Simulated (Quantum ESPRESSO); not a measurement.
# SiC (Moissanite 3C) (F-43m) in Quantum ESPRESSO: further runs

One crystal, SiC (Moissanite 3C), is run at these levels: revPBE, BLYP, WC; tasks: phonons.

Program: Quantum ESPRESSO 7.5. These are calculated values, not measurements. Logs are shortened: lines on timing, memory, paths and dates and some standing lists are left out, and cuts for length are marked.

**The experiment to reproduce.**

From “Infrared properties of SiC particles”, 1999, arxiv:astro-ph/9903031, for a bulk crystal of SiC: high-frequency dielectric constant 6.49.

The runs below are set against these values where they give the same quantity.

## (1) The structure

Symmetry: F-43m, No. 216, cubic system. The conventional cell has a = 4.358 Å, b = 4.358 Å, c = 4.358 Å, α = 90.00°, β = 90.00°, γ = 90.00°. Around Si (site symmetry -43m) lie 4 C at 1.89 Å. C (site symmetry -43m) is surrounded by 4 Si at 1.89 Å.

## (2) Phonons, revPBE

File pw.in:

```
&CONTROL
  calculation = 'scf'
  prefix = 'pwscf'
  outdir = './tmp'
  pseudo_dir = './pseudo'
  tprnfor = .true.
  tstress = .true.
  disk_io = 'low'
/
&SYSTEM
  ibrav = 0
  nat = 2
  ntyp = 2
  ecutwfc = 45
  ecutrho = 360
  nbnd = 9
  input_dft = 'revpbe'
  occupations = 'smearing'
  smearing = 'fd'
  degauss = 0.00367493
/
&ELECTRONS
  conv_thr = 4d-10
  electron_maxstep = 120
  mixing_beta = 0.5
/
ATOMIC_SPECIES
Si    28.0850 si_pbe_v1.uspp.F.UPF
C     12.0110 c_pbe_v1.2.uspp.F.UPF
CELL_PARAMETERS angstrom
   0.0000000000    2.1790000000    2.1790000000
   2.1790000000    0.0000000000    2.1790000000
   2.1790000000    2.1790000000    0.0000000000
ATOMIC_POSITIONS crystal
Si     0.0000000000    0.0000000000    0.0000000000
C      0.7500000000    0.7500000000    0.7500000000
K_POINTS automatic
6 6 6 1 1 1
```

File relax.in:

```
&CONTROL
  calculation = 'vc-relax'
  prefix = 'pwscf'
  outdir = './tmp'
  pseudo_dir = './pseudo'
  tprnfor = .true.
  tstress = .true.
  disk_io = 'low'
  nstep = 40
  forc_conv_thr = 0.0001
  etot_conv_thr = 1d-06
/
&SYSTEM
  ibrav = 0
  nat = 2
  ntyp = 2
  ecutwfc = 45
  ecutrho = 360
  nbnd = 9
  input_dft = 'revpbe'
  occupations = 'smearing'
  smearing = 'fd'
  degauss = 0.00367493
/
&ELECTRONS
  conv_thr = 4d-10
  electron_maxstep = 120
  mixing_beta = 0.5
/
&IONS
  ion_dynamics = 'bfgs'
/
&CELL
  cell_dynamics = 'bfgs'
  press = 0
  press_conv_thr = 0.2
/
ATOMIC_SPECIES
Si    28.0850 si_pbe_v1.uspp.F.UPF
C     12.0110 c_pbe_v1.2.uspp.F.UPF
CELL_PARAMETERS angstrom
   0.0000000000    2.1790000000    2.1790000000
   2.1790000000    0.0000000000    2.1790000000
   2.1790000000    2.1790000000    0.0000000000
ATOMIC_POSITIONS crystal
Si     0.0000000000    0.0000000000    0.0000000000
C      0.7500000000    0.7500000000    0.7500000000
K_POINTS automatic
6 6 6 1 1 1
```

File scf2.in:

```
&CONTROL
  calculation = 'scf'
  prefix = 'pwscf'
  outdir = './tmp'
  pseudo_dir = './pseudo'
  tprnfor = .true.
  tstress = .true.
  disk_io = 'low'
/
&SYSTEM
  ibrav = 0
  nat = 2
  ntyp = 2
  ecutwfc = 45
  ecutrho = 360
  nbnd = 9
  input_dft = 'revpbe'
  occupations = 'fixed'
/
&ELECTRONS
  conv_thr = 1d-13
  electron_maxstep = 120
  mixing_beta = 0.5
  startingpot = 'file'
  startingwfc = 'file'
/
ATOMIC_SPECIES
Si    28.0850 si_pbe_v1.uspp.F.UPF
C     12.0110 c_pbe_v1.2.uspp.F.UPF
CELL_PARAMETERS angstrom
   0.0000000000    2.1915554616    2.1915554616
   2.1915554616    0.0000000000    2.1915554616
   2.1915554616    2.1915554616    0.0000000000
ATOMIC_POSITIONS crystal
Si     0.0000000000    0.0000000000    0.0000000000
C      0.7500000000    0.7500000000    0.7500000000
K_POINTS automatic
6 6 6 1 1 1
```

File ph.in:

```
phonons of SiC
&INPUTPH
  prefix = 'pwscf'
  outdir = './tmp'
  tr2_ph = 1d-18
  fildyn = 'dyn'
  niter_ph = 90
  alpha_mix(1) = 0.7
  epsil = .true.
/
0.0000000000 0.0000000000 0.0000000000
```

File dynmat.in:

```
&INPUT
  fildyn = 'dyn'
  asr = 'crystal'
  lperm = .true.
  filout = 'dynmat.disp'
  fileig = 'dynmat.eig'
/
```

File dynmat_lo.in:

```
&INPUT
  fildyn = 'dyn'
  asr = 'crystal'
  filout = 'dynmat_lo.disp'
  fileig = 'dynmat_lo.eig'
  q(1) = 0
  q(2) = 0
  q(3) = 1
/
```

Potentials or basis: GBRV 1.5 PBE.

Started as:

```sh
$ OMP_NUM_THREADS=1 pw.x -in pw.in > pw.out
$ OMP_NUM_THREADS=1 pw.x -in relax.in > relax.out
$ OMP_NUM_THREADS=1 pw.x -in scf2.in > scf2.out
$ OMP_NUM_THREADS=1 ph.x -in ph.in > ph.out
$ OMP_NUM_THREADS=1 dynmat.x -in dynmat.in > dynmat.out
$ OMP_NUM_THREADS=1 dynmat.x -in dynmat_lo.in > dynmat_lo.out
```

pw.out:

```text
This program is part of the open-source Quantum ESPRESSO suite
     for quantum simulation of materials; please cite
         "P. Giannozzi et al., J. Phys.:Condens. Matter 21 395502 (2009);
         "P. Giannozzi et al., J. Phys.:Condens. Matter 29 465901 (2017);
         "P. Giannozzi et al., J. Chem. Phys. 152 154105 (2020);
     in publications or presentations arising from this work. More details at

     IMPORTANT: XC functional enforced from input :
     Exchange-correlation= REVPBE
                           (   1   4   4   4   0   0   0)
     Any further DFT definition will be discarded
     Please, verify this is what you really want

     Message from routine setup:
     using ibrav=0 with symmetry is DISCOURAGED, use correct ibrav instead

     G-vector sticks info
     --------------------
     sticks:   dense  smooth     PW     G-vecs:    dense   smooth      PW
     Sum         847     421    139                16145     5769    1067

     Using Slab Decomposition

     bravais-lattice index     =            0
     lattice parameter (alat)  =       5.8233  a.u.
     unit-cell volume          =     139.6363 (a.u.)^3
     number of atoms/cell      =            2
     number of atomic types    =            2
     number of electrons       =         8.00
     number of Kohn-Sham states=            9
     kinetic-energy cutoff     =      45.0000  Ry
     charge density cutoff     =     360.0000  Ry
     scf convergence threshold =      4.0E-10
     mixing beta               =       0.5000
     number of iterations used =            8  plain     mixing
     Exchange-correlation= REVPBE
                           (   1   4   4   4   0   0   0)

     celldm(1)=   5.823326  celldm(2)=   0.000000  celldm(3)=   0.000000
     celldm(4)=   0.000000  celldm(5)=   0.000000  celldm(6)=   0.000000

     crystal axes: (cart. coord. in units of alat)
               a(1) = (   0.000000   0.707107   0.707107 )
               a(2) = (   0.707107   0.000000   0.707107 )
               a(3) = (   0.707107   0.707107   0.000000 )

     reciprocal axes: (cart. coord. in units 2 pi/alat)
               b(1) = ( -0.707107  0.707107  0.707107 )
               b(2) = (  0.707107 -0.707107  0.707107 )
               b(3) = (  0.707107  0.707107 -0.707107 )

     PseudoPot. # 1 for Si read from file:
     si_pbe_v1.uspp.F.UPF
     Pseudo is Ultrasoft + core correction, Zval =  4.0
     Generated by new atomic code, or converted to UPF format
     Using radial grid of  899 points,  6 beta functions with:
                l(1) =   0
                l(2) =   0
                l(3) =   1
                l(4) =   1
                l(5) =   2
                l(6) =   2
     Q(r) pseudized with  8 coefficients,  rinner =    0.900   0.900   0.900
                                                       0.900   0.900

     PseudoPot. # 2 for C  read from file:
     c_pbe_v1.2.uspp.F.UPF
     Pseudo is Ultrasoft + core correction, Zval =  4.0
     Generated by new atomic code, or converted to UPF format
     Using radial grid of  721 points,  4 beta functions with:
                l(1) =   0
                l(2) =   0
                l(3) =   1
                l(4) =   1
     Q(r) pseudized with  8 coefficients,  rinner =    1.100   1.100   1.100

     atomic species   valence    mass     pseudopotential
     Si                4.00    28.08500     Si( 1.00)
     C                 4.00    12.01100     C ( 1.00)

     24 Sym. Ops. (no inversion) found

   Cartesian axes

     site n.     atom                  positions (alat units)
         1        Si     tau(   1) = (   0.0000000   0.0000000   0.0000000  )
         2        C      tau(   2) = (   1.0606602   1.0606602   1.0606602  )

     number of k points=    28  Fermi-Dirac smearing, width (Ry)=  0.0037
                       cart. coord. in units 2pi/alat
        k(    1) = (   0.0589256   0.0589256   0.0589256), wk =   0.0185185
        k(    2) = (   0.1767767   0.1767767  -0.0589256), wk =   0.0555556
        k(    3) = (   0.2946278   0.2946278  -0.1767767), wk =   0.0555556
        k(    4) = (  -0.2946278  -0.2946278   0.4124790), wk =   0.0555556
        k(    5) = (  -0.1767767  -0.1767767   0.2946278), wk =   0.0555556
        k(    6) = (  -0.0589256  -0.0589256   0.1767767), wk =   0.0555556
[... 20 lines left out ...]
        k(   27) = (   0.2946278   0.2946278   0.2946278), wk =   0.0185185
        k(   28) = (  -0.2946278  -0.2946278   0.8838835), wk =   0.0555556

     Dense  grid:    16145 G-vectors     FFT dimensions: (  36,  36,  36)

     Smooth grid:     5769 G-vectors     FFT dimensions: (  25,  25,  25)

     Initial potential from superposition of free atoms

     starting charge       7.9993, renormalised to       8.0000
     Starting wfcs are    8 randomized atomic wfcs +    1 random wfcs

     Self-consistent Calculation

     iteration #  1     ecut=    45.00 Ry     beta= 0.50
     Davidson diagonalization with overlap
     ethr =  1.00E-02,  avg # of iterations =  5.0

     total energy              =     -21.01945078 Ry
     estimated scf accuracy    <       0.44374653 Ry

     iteration #  2     ecut=    45.00 Ry     beta= 0.50
     Davidson diagonalization with overlap
     ethr =  5.55E-03,  avg # of iterations =  1.7

     total energy              =     -21.12278417 Ry
     estimated scf accuracy    <       0.02267312 Ry

     iteration #  3     ecut=    45.00 Ry     beta= 0.50
     Davidson diagonalization with overlap
     ethr =  2.83E-04,  avg # of iterations =  2.8

     total energy              =     -21.12599997 Ry
     estimated scf accuracy    <       0.00303693 Ry

     iteration #  4     ecut=    45.00 Ry     beta= 0.50
     Davidson diagonalization with overlap
     ethr =  3.80E-05,  avg # of iterations =  1.7

     total energy              =     -21.12616467 Ry
     estimated scf accuracy    <       0.00014812 Ry

     iteration #  5     ecut=    45.00 Ry     beta= 0.50
     Davidson diagonalization with overlap
     ethr =  1.85E-06,  avg # of iterations =  4.2

     total energy              =     -21.12622602 Ry
     estimated scf accuracy    <       0.00000260 Ry

     iteration #  6     ecut=    45.00 Ry     beta= 0.50
     Davidson diagonalization with overlap
     ethr =  3.25E-08,  avg # of iterations =  2.5

     total energy              =     -21.12622741 Ry
     estimated scf accuracy    <       0.00000011 Ry

     iteration #  7     ecut=    45.00 Ry     beta= 0.50
     Davidson diagonalization with overlap
     ethr =  1.38E-09,  avg # of iterations =  2.4

     total energy              =     -21.12622748 Ry
     estimated scf accuracy    <       0.00000003 Ry

     iteration #  8     ecut=    45.00 Ry     beta= 0.50
     Davidson diagonalization with overlap
     ethr =  3.27E-10,  avg # of iterations =  2.0

     total energy              =     -21.12622748 Ry
     estimated scf accuracy    <          4.5E-10 Ry

     iteration #  9     ecut=    45.00 Ry     beta= 0.50
     Davidson diagonalization with overlap
     ethr =  5.58E-12,  avg # of iterations =  2.9

     End of self-consistent calculation

          k = 0.0589 0.0589 0.0589 (   718 PWs)   bands (ev):

    -5.7706   8.7502   9.3782   9.3782  15.9859  16.9574  16.9783  16.9783
    23.2586

          k = 0.1768 0.1768-0.0589 (   710 PWs)   bands (ev):

    -5.0583   6.4610   8.2483   9.2603  16.1448  17.2164  17.2694  18.3744
    21.3710

          k = 0.2946 0.2946-0.1768 (   718 PWs)   bands (ev):

    -3.4133   2.8257   7.7611   8.6552  15.4976  16.8418  17.1429  19.7539
    23.1688

          k =-0.2946-0.2946 0.4125 (   719 PWs)   bands (ev):

    -2.3192   1.1674   7.8848   8.2149  15.1590  16.4239  17.1771  20.1009
    24.8172

          k =-0.1768-0.1768 0.2946 (   718 PWs)   bands (ev):

    -4.0383   3.9916   8.2588   8.4632  15.3591  16.9091  17.9000  19.0428
    22.3119

          k =-0.0589-0.0589 0.1768 (   705 PWs)   bands (ev):

    -5.4116   7.6600   8.7971   9.0457  15.8910  16.7312  17.8120  17.9004
    21.2210

          k = 0.2946 0.0589 0.0589 (   704 PWs)   bands (ev):

    -4.7045   6.3939   7.9887   8.1066  14.6193  16.7438  18.7089  19.1027
    20.9458

          k = 0.4125 0.1768-0.0589 (   710 PWs)   bands (ev):

    -3.3661   4.1801   6.4591   7.5813  14.1607  16.8680  18.5132  20.1682
    22.5620

          k =-0.1768-0.4125 0.5303 (   714 PWs)   bands (ev):

    -1.7410   1.7679   5.7324   7.2446  14.3595  17.2460  19.4991  20.3646
    23.0599

          k =-0.0589-0.2946 0.4125 (   708 PWs)   bands (ev):

    -2.7775   3.2277   5.5718   7.9121  15.1578  17.1355  18.8912  19.6301
    22.4694

          k = 0.0589-0.1768 0.2946 (   711 PWs)   bands (ev):

    -4.3651   5.2572   7.3593   8.6972  15.5156  17.2247  18.0876  18.5383
    21.4161

          k = 0.5303 0.0589 0.0589 (   709 PWs)   bands (ev):

    -2.4003   3.4918   6.2316   6.6858  11.9693  14.7595  21.7775  21.9850
    23.5066

          k =-0.0589-0.5303 0.6482 (   715 PWs)   bands (ev):

    -1.0175   2.2260   4.9115   6.1044  12.5721  15.8324  21.1482  22.8838
    23.3045

          k = 0.0589-0.4125 0.5303 (   712 PWs)   bands (ev):

    -1.2766   2.2615   4.2861   6.8843  13.9126  18.1726  19.9362  20.9386
    22.3497

          k = 0.1768-0.2946 0.4125 (   714 PWs)   bands (ev):

    -2.5737   2.0128   6.9615   8.0182  15.1612  16.4926  18.1967  20.1020
    23.4372

          k =-0.6482 0.0589 0.0589 (   712 PWs)   bands (ev):

    -1.1410   2.0594   5.8174   6.3974  11.3549  14.3385  23.0395  23.0584
    24.0103

          k =-0.5303 0.1768-0.0589 (   714 PWs)   bands (ev):

    -2.1489   3.1752   5.5664   6.5691  13.1058  16.1876  19.8047  21.8285
    23.4102

          k =-0.4125 0.0589 0.0589 (   712 PWs)   bands (ev):

    -3.6774   5.0244   7.0468   7.2376  13.1454  15.6142  20.1838  20.5555
    22.2649

          k = 0.1768 0.1768 0.1768 (   715 PWs)   bands (ev):

    -4.7127   5.1957   8.8673   8.8673  15.5028  17.4067  17.4067  18.8513
    22.6221

          k = 0.2946 0.2946 0.0589 (   718 PWs)   bands (ev):

    -3.7053   4.1311   6.4344   8.7359  15.9035  17.3317  17.8073  19.0738
    21.4206

          k =-0.2946-0.2946 0.6482 (   706 PWs)   bands (ev):

    -2.0072   2.5203   4.7737   7.8109  14.2153  18.5157  19.0910  20.3448
    23.1002

          k =-0.1768-0.1768 0.5303 (   711 PWs)   bands (ev):

    -1.9649   2.4304   5.5335   7.1698  13.2485  17.4792  19.9899  20.0027
    23.4642

          k = 0.4125 0.1768 0.1768 (   713 PWs)   bands (ev):

    -3.0815   3.0429   7.1660   7.6442  14.2999  17.4218  18.7945  18.9952
    22.9835

          k =-0.1768-0.4125 0.7660 (   714 PWs)   bands (ev):

    -1.7157   2.6361   4.8853   6.5667  14.5867  17.5327  18.6372  21.3716
    22.7567

          k =-0.0589-0.2946 0.6482 (   713 PWs)   bands (ev):

    -0.8794   2.4054   4.3634   5.5597  14.2807  17.8877  19.1543  20.9168
    23.2914

          k =-0.7660 0.1768 0.1768 (   713 PWs)   bands (ev):

    -1.0505   2.2183   4.1885   6.9158  12.6989  17.3057  21.1285  21.4714
    22.9257

          k = 0.2946 0.2946 0.2946 (   721 PWs)   bands (ev):

    -2.8890   1.7214   8.4739   8.4739  15.0130  16.8507  16.8507  19.5667
    25.4014

          k =-0.2946-0.2946 0.8839 (   710 PWs)   bands (ev):

    -2.0263   1.4869   6.3975   7.9630  14.6617  17.2448  18.0450  20.6690
    24.2103

     the Fermi energy is    10.3495 ev

!    total energy              =     -21.12622748 Ry
     estimated scf accuracy    <          1.5E-10 Ry
     smearing contrib. (-TS)   =      -0.00000000 Ry
     internal energy E=F+TS    =     -21.12622748 Ry

     The total energy is F=E-TS. E is the sum of the following terms:
     one-electron contribution =       5.59240628 Ry
     hartree contribution      =       2.34581935 Ry
     xc contribution           =      -8.13323134 Ry
     ewald contribution        =     -20.93122177 Ry

     convergence has been achieved in   9 iterations

     Forces acting on atoms (cartesian axes, Ry/au):

     atom    1 type  1   force =     0.00000000    0.00000000   -0.00000000
     atom    2 type  2   force =    -0.00000000   -0.00000000    0.00000000

     Total force =     0.000000     Total SCF correction =     0.000000

     Computing stress (Cartesian axis) and pressure

          total   stress  (Ry/bohr**3)                   (kbar)     P=       37.51
   0.00025498  -0.00000000  -0.00000000           37.51       -0.00       -0.00
  -0.00000000   0.00025498  -0.00000000           -0.00       37.51       -0.00
  -0.00000000  -0.00000000   0.00025498           -0.00       -0.00       37.51

=------------------------------------------------------------------------------=
   JOB DONE.
=------------------------------------------------------------------------------=
```

It took 58 s on 1 thread of Arm Neoverse V2, shared host; peak memory 0.09 GiB.

Results:

- Free energy: -287.4413 eV
- Relaxed volume: 10.53 Å³/atom
- Relaxed cell: a = 3.099 Å, b = 3.099 Å, c = 3.099 Å, α = 60.00°, β = 60.00°, γ = 60.00°
- Space group after relaxing (to 0.05 Å): F-43m (No. 216)
- Pressure after relaxing: 0.0 GPa
- Electronic dielectric tensor (diagonal): 6.96
- Born charges (mean of the diagonal): Si +2.71; C -2.71 e
- Highest phonon frequency at Γ, LO-TO splitting left out: 773 cm⁻¹
- Static dielectric tensor (diagonal): 10.36

The path:
```csv
step,energy change (eV),largest force (eV/Å),pressure (GPa),volume (Å³)
1,0.0000,0.0000,3.75,20.69
2,-0.0041,0.0000,-0.38,21.09
3,-0.0042,0.0000,-0.01,21.05
4,-0.0042,0.0000,0.00,21.05
```

Final structure:
```yaml
crystal:
  lattice:
    - [0.00000, 2.19156, 2.19156]
    - [2.19156, 0.00000, 2.19156]
    - [2.19156, 2.19156, 0.00000]
  atoms:
    - { symbol: Si, position: [0.00000, 0.00000, 0.00000] }
    - { symbol: C, position: [0.75000, 0.75000, 0.75000] }
```

Phonon frequencies in cm⁻¹ (negative: imaginary):
```tsv
q point	frequencies
(0.000, 0.000, 0.000)	4 4 4 773 773 773
```

Electronic dielectric tensor:
```
6.96 0.00 0.00
0.00 6.96 0.00
0.00 0.00 6.96
```

Born effective charge tensors (e):
atom 1, Si
```
2.71 0.00 0.00
0.00 2.71 0.00
0.00 0.00 2.71
```
atom 2, C
```
-2.71  0.00  0.00
 0.00 -2.71  0.00
 0.00  0.00 -2.71
```

Optical modes at Γ, degenerate ones joined, polar ones without the macroscopic field:
```tsv
cm⁻¹	components	symmetry	active in	IR intensity, summed ((D/Å)²/amu)
773	3	T2	IR and Raman	60.25
```

Zone-centre frequencies without and with the macroscopic field along z (cm⁻¹):
```csv
,optical modes in rising order
without,773 773 773
with the field,773 773 944
```

Static dielectric tensor, electrons and zone-centre modes:
```
10.36  0.00  0.00
 0.00 10.36  0.00
 0.00  0.00 10.36
```

Caveat: the potentials were made for another functional, which shifts forces and pressure.

(Part 1 of 3 ends here.)
